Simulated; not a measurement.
# Does relaxation matter for the field gradients of TlZnSClO4?

Start: a COD entry, taken as it stands.

Space group P2_1/c (No. 14); a = 7.2780, b = 9.5510, c = 8.0920 Å, β = 93.97°.

```
site  Wyckoff  site symmetry       x       y       z
  Zn       4e              1  0.9034  0.2014  0.4607
  Tl       4e              1  0.3693  0.0890  0.2098
   S       4e              1  0.1111  0.4365  0.2693
  Cl       4e              1  0.6219  0.1841  0.5415
 O17       4e              1  0.9635  0.3825  0.3692
 O21       4e              1  0.1103  0.3568  0.1122
 O25       4e              1  0.0597  0.5843  0.2364
 O29       4e              1  0.2896  0.4252  0.3553
```

One atom of each set is listed.

Method: Kohn–Sham DFT, PBE, plane waves and PAW, scalar-relativistic, 420 eV cutoff, Γ-centred 3×2×3 k-points, Fermi–Dirac smearing 0.02 eV.

The largest force at the start is 2.0 eV/Å. Relaxing the ions at fixed cell moves them by 0.061 Å at most (atom 30, O) and 0.045 Å rms.

```tsv
site	moved (Å)	first shell before	first shell after	V_zz before (10²¹ V/m²)	η before
Zn	0.049	3 O at 1.94–1.98 Å, 1 Cl at 2.20 Å	3 O at 1.96–2.00 Å, 1 Cl at 2.20 Å	2.44	0.98
Tl	0.045	5 O at 2.89–3.24 Å, 3 Cl at 3.21–3.29 Å; also 1 O at 3.48 Å	6 O at 2.87–3.47 Å, 3 Cl at 3.19–3.24 Å; also 2 O at 3.86–3.96 Å	6.47	0.39
S	0.031	4 O at 1.43–1.48 Å	4 O at 1.47–1.51 Å	-2.69	0.54
Cl	0.054	1 Zn at 2.20 Å	1 Zn at 2.20 Å	12.16	0.03
O17	0.041	1 S at 1.48 Å, 1 Zn at 1.94 Å, angle 135°	1 S at 1.50 Å, 1 Zn at 1.96 Å, angle 134°	14.01	0.25
O21	0.041	1 S at 1.48 Å, 1 Zn at 1.96 Å, angle 130°	1 S at 1.51 Å, 1 Zn at 1.97 Å, angle 126°	13.37	0.21
O25	0.032	1 S at 1.48 Å, 1 Zn at 1.98 Å, angle 130°	1 S at 1.50 Å, 1 Zn at 2.00 Å, angle 129°	13.41	0.27
O29	0.061	1 S at 1.43 Å	1 S at 1.47 Å	11.75	0.10
```

Question: What are V_zz and η after the relaxation?

Answer: 

| site | V_zz after | η after | change of V_zz |
| --- | --- | --- | --- |
| Zn | -2.89 | 0.96 | – |
| Tl | 6.73 | 0.54 | +0.26 |
| S | -2.38 | 0.67 | +0.31 |
| Cl | 12.51 | 0.03 | +0.35 |
| O17 | 14.70 | 0.24 | +0.69 |
| O21 | 14.11 | 0.25 | +0.74 |
| O25 | 14.21 | 0.25 | +0.80 |
| O29 | 13.09 | 0.09 | +1.34 |

The largest change of V_zz along a kept axis is on O29, from 11.75 to 13.09. In per cent, |V_zz| changes by +4 on Tl, -12 on S, +3 on Cl, +5 to +11 on O (all sites that start above 0.5, bar those whose gradient vanishes or changes sign or whose main axis turns by over 40°). Where |V_zz| stays above 0.1 and the axes keep their order, η moves most on Tl, from 0.39 to 0.54. On Zn the largest principal value lies along another axis in the second run, so the two V_zz can't be compared directly.

Spin–orbit coupling is left out, which by the program's warning shifts gradients at and beside heavy atoms such as Tl by some per cent, and by up to a factor of two.

Of two timed runs behind this (inputs of 32 atoms), the shorter took 1.7 min of wall time and the longer 6.9 min, on one thread of Arm Neoverse V2. Launch command: `dft run input.yaml --threads 1 --pin off --max-ram 3072MiB --backend cpu --events-out ev --progress --plain --runs-dir out`. The hosts were shared with other jobs. The program was a development build.
